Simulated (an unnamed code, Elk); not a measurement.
# Core levels of LaZn

```yaml
crystal:
  lattice:
    - [3.75622, 0.00000, 0.00000]
    - [0.00000, 3.75622, 0.00000]
    - [0.00000, 0.00000, 3.75622]
  atoms:
    - { symbol: La, position: [0.00000, 0.00000, 0.00000] }
    - { symbol: Zn, position: [0.50000, 0.50000, 0.50000] }
```

Atom numbers follow the list: La1, Zn2.

The cell is the one relaxed in the Materials Project (mp-2615), not relaxed further here; entries there can be hypothetical.

Computed with Elk 11.2.3 with local patches, DFT, PBE, all-electron APW+lo, Dirac cores, scalar-relativistic bands.

Numerical set-up: a Γ-centred 8×8×8 k mesh, Fermi–Dirac smearing of 0.0544 eV, R·Kmax = 8 on the mean sphere radius, lmax = 10, no spin polarisation; local orbitals for empty d or f shells were added to the species files; the unnamed code's LAPW agrees with Elk's plain run of this crystal in finding no gap (where the two part, Elk's levels and gaps are left out).

Levels are Kohn–Sham eigenvalues in eV below the Fermi level. Cores are solved by the Dirac equation on point nuclei, without Breit or QED terms; the bands are scalar-relativistic. These are initial-state values: measured binding energies are usually larger (except deep s levels of the heaviest atoms), while splittings and shifts carry over better.

Zn2 (sphere radius 2.40 bohr, 28.89 e inside): 1s 9520.1, 2s 1154.78, 2p1/2 1016.56, 2p3/2 992.68, 3s 125.90

Problem. List the core levels of La1.

Solution. 1s 38713.5, 2s 6154.8, 2p1/2 5803.9, 2p3/2 5390.8, 3s 1311.19, 3p1/2 1163.36, 3p3/2 1082.83, 3d3/2 824.02, 3d5/2 806.79, 4s 259.53, 4p1/2 205.15, 4p3/2 188.03, 4d3/2 98.92, 4d5/2 95.95.

Problem. What are the spin–orbit splittings of the core shells of La1?

Solution. 2p 413.1 eV, 3p 80.5 eV, 3d 17.2 eV, 4p 17.1 eV, 4d 3.0 eV.

Wall times with 2 atoms in the input: unnamed code, 13 s on one thread (processor not recorded). Time covers all that its run computed. Some hosts were shared, so the times are rough. The unnamed code was a development build.
